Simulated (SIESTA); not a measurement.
Crystal: Li2O.

```xyz
3
Lattice="0.0000 2.3269 2.3269 2.3269 0.0000 2.3269 2.3269 2.3269 0.0000" Properties=species:S:1:pos:R:3 pbc="T T T"
O     0.0000    0.0000    0.0000
Li    1.1634    1.1634    1.1634
Li    3.4903    3.4903    3.4903
```

The cell comes from a database or a generator and needn't be the stable form of this composition.

* Program: SIESTA 5.4.2
* Task: single point
* Functional: PBE
* Potentials or basis: PseudoDojo 0.4 standard (PBE files)
* Basis: DZP (energy shift 0.003 Ry; two zetas on semicore shells)
* Grid cutoff: 800 Ry
* Energy shift: 0.003 Ry
* k mesh: 10 × 10 × 10
* Occupations: fermi-dirac, width 0.05 eV
* Spin: no spin polarisation

On this cell: pressure 0.2 GPa; largest force zero by symmetry; band gap on the k mesh 5.08 eV, direct.

The same run follows on a disturbed copy (atoms moved at random, drawn with an rms of 0.05 Å):

```xyz
3
Lattice="0.0000 2.3269 2.3269 2.3269 0.0000 2.3269 2.3269 2.3269 0.0000" Properties=species:S:1:pos:R:3 pbc="T T T"
O     0.0533    0.0023   -0.0180
Li    1.1862    1.2382    1.1444
Li    3.4751    3.5015    3.4700
```

Q: What does the disturbed cell give?

A: The energy moves by +6.7 meV/atom; pressure 0.5 GPa; largest force 0.335 eV/Å; band gap on the k mesh 5.00 eV, direct.

Forces on the atoms (eV/Å):
```
O   -0.260  0.212  0.008
Li  -0.007 -0.332 -0.022
Li   0.267  0.121  0.015
```

Stress tensor (GPa, compression positive):
```
 0.44 -0.26 -0.08
-0.26  0.55 -0.05
-0.08 -0.05  0.46
```

Caveats: the basis of atomic orbitals isn't converged, which shifts pressures, moduli and gaps.

A k mesh can miss the band edges.

Timing: of two timed runs behind this (PBE single point; inputs of 3 atoms), the shorter took 67 s of wall time and the longer 70 s, on one thread of Arm Neoverse V1. Launch command of the longer: `siesta Li2O.fdf > Li2O.out 2>&1`. The hosts were shared, so the times are rough.
